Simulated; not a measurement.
Crystal: KF (Carobbiite).

```
CELL_PARAMETERS angstrom
0.00000 2.67185 2.67185
2.67185 0.00000 2.67185
2.67185 2.67185 0.00000
ATOMIC_POSITIONS crystal
K 0.00000 0.00000 0.00000
F 0.50000 0.50000 0.50000
```

Base run:

| Property | Result |
| --- | --- |
| Program | unnamed code |
| Functional | LDA |
| Potentials or basis | all-electron LAPW, scalar-relativistic |
| Cutoff | 202 eV |
| Density cutoff | 809 eV |
| Basis error allowed | 0.001 eV/atom |
| k mesh | 9 × 9 × 9 |
| Occupations | gaussian, width 0.1 eV |
| Spin | no spin polarisation |

Its results: band gap on the k mesh 5.80 eV, direct; pressure -3.5 GPa.

**Question.** After a change of settings the same cell gave: band gap on the k mesh 5.80 eV, direct; pressure -4.1 GPa. Which change was it?
A. occupations from gaussian, width 0.1 eV to gaussian, width 0.01 eV; dispersion from none to D4
B. functional from LDA to PBE; occupations from gaussian, width 0.1 eV to fermi-dirac, width 0.05 eV
C. functional from LDA to r2SCAN; occupations from gaussian, width 0.1 eV to fermi-dirac, width 0.05 eV
D. functional from LDA to PBEsol; occupations from gaussian, width 0.1 eV to fermi-dirac, width 0.05 eV

**Answer.** A.

Caveats: an odd mesh through Γ misses points on the zone boundary, where band edges often lie (some runs).

Not every run made on this cell is shown here.

Timing: 7 timed runs behind this (inputs of 2 atoms) took 3.6 to 15 s of wall time each (median 5.2 s), on one thread of various Arm Neoverse and Intel Xeon processors. Of these: LDA single point, 3.6 s; PBEsol band structure, 5.1 s; PBE single point, 5.2 s; LDA+D4 band structure, 5.8 s; r2SCAN band structure, 11 s. Each time covers all that its run computed. The hosts were shared, and the program was a development build.
